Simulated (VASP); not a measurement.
A run of VASP 6.6.1 is set up as follows.

INCAR

```
SYSTEM = CsBr
PREC = Accurate
ENCUT = 520
EDIFF = 1E-6
ISMEAR = -5
SIGMA = 0.05
LREAL = .False.
LASPH = .True.
NELM = 60
ALGO = Normal
ISIF = 2
LWAVE = .False.
LCHARG = .True.
GGA = CX
LUSE_VDW = .True.
AGGAC = 0.0
LVHAR = .True.
```

Contents of KPOINTS:

```
regular mesh
0
Gamma
  6 6 6
  0 0 0
```

POSCAR

```
CsBr
1.0
    0.0000000000      3.6610350593      3.6610350593
    3.6610350593      0.0000000000      3.6610350593
    3.6610350593      3.6610350593      0.0000000000
Cs Br
1 1
Direct
    0.0000000000      0.0000000000      0.0000000000
    0.5000000000      0.5000000000      0.5000000000
```

Potentials or basis: VASP PAW PBE potentials, release 64 (Cs_sv, Br).

Command:

```sh
$ cat potpaw_PBE.64/Cs_sv/POTCAR potpaw_PBE.64/Br/POTCAR > POTCAR
$ mpirun -np 1 vasp_std > vasp.out
```

Q: What does it give for the pressure?

A: -0.4 GPa.

Q: Predict the band gap on the k mesh.

A: 4.40 eV, direct.

Caveat: the PAW data sets were made with another functional, which shifts forces and pressure a little; spin-orbit coupling is left out, which moves the levels of the heavy elements.

The VASP run behind this (2 atoms in its input) needed 53 s of wall time on one MPI rank of AMD EPYC 9R45 (Zen 5). The host was shared with other jobs, which can slow a run.
